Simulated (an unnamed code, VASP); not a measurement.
# Two plane-wave programs on InGaN2

```xyz
4
Lattice="3.1915 0.0000 0.0000 -1.5957 2.7639 0.0000 0.0000 0.0000 5.0928" Properties=species:S:1:pos:R:3 pbc="T T T"
In    0.0000    0.0000    5.0824
Ga    1.5957    0.9213    2.4945
N     1.5957    0.9213    0.5672
N     0.0000    0.0000    3.2454
```

Alike in both runs: task single point; functional PBEsol; k mesh 6 × 6 × 4; occupations gaussian, width 0.1 eV; no spin polarisation.

```csv
,VASP,unnamed code
version,VASP 6.6.1,unnamed code
potentials or method,"VASP PAW PBE potentials, release 64 (In_d, Ga_d, N)","scalar-relativistic, plane waves, PAW"
plane-wave cutoff (eV),520,420
valence electrons in the cell,36,36
```

```csv
,VASP,unnamed code,unnamed code less VASP
gap on the k mesh at the Fermi level (eV),1.02,1.01,-0.006
least direct gap on the mesh (eV),1.02,1.01,-0.006
pressure (GPa),50.7,51.0,+0.24
largest component of the traceless stress (GPa),13.01,13.31,+0.302
rms of the force components (eV/Å),2.826,2.846,+0.0203
```

Atom by atom the forces differ by 0.029 eV/Å (rms over components). The functional is the same, so the differences come from potentials, cutoffs and numerics.

Caveats: so large a pressure means that the cell lies far from this level's equilibrium, or that cutoff or potentials fall short (VASP); the potentials were made for another functional, which shifts forces and pressure (VASP); spin-orbit coupling is left out, which moves the levels of the heavy elements.

How long it took:

|  | VASP | unnamed code |
| --- | --- | --- |
| wall time | not given | 6 s |
| run on | 1 core | 1 thread |
| processor | Intel Xeon Platinum 8488C (Sapphire Rapids) | not recorded |
| launch command | `mpirun -np 1 vasp_std > vasp.out` | `dft run input.yaml --threads 1 --pin off --max-ram 1331MiB --backend cpu --events-out ev --progress --plain --runs-dir out` |

Each run was timed once on a host shared with other jobs, which can slow it. A run may also have computed things that aren't shown. The unnamed code was a development build. These times show the scale of the cost.
